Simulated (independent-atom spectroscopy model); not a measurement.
Electron backscattering and penetration of MgCN₂

Material: MgCN₂, density 2.462 g/cm³ (from a DFT-relaxed cell). Monte Carlo simulation with 6000 electron tracks, free-atom Dirac elastic cross sections and the Joy-Luo stopping power; no straggling, secondaries or channelling.

Beam tilt 70° from the normal.

| beam (keV) | backscatter coefficient | mean exit energy / beam energy | depth holding 99 % of tracks (nm) | median deposition depth (nm) | radius holding 90 % of exits (nm) |
| --- | --- | --- | --- | --- | --- |
| 20 | 0.40 | 0.72 | 2900 | 710 | 2400 |
| 25 | 0.39 | 0.72 | 4300 | 1100 | 3600 |
| 50 | 0.40 | 0.72 | 15000 | 3500 | 12000 |

Run: 1.5 s of CPU time on 1 thread of Intel(R) Xeon(R) Processor @ 2.60GHz (shared host), peak memory 0.87 GiB.
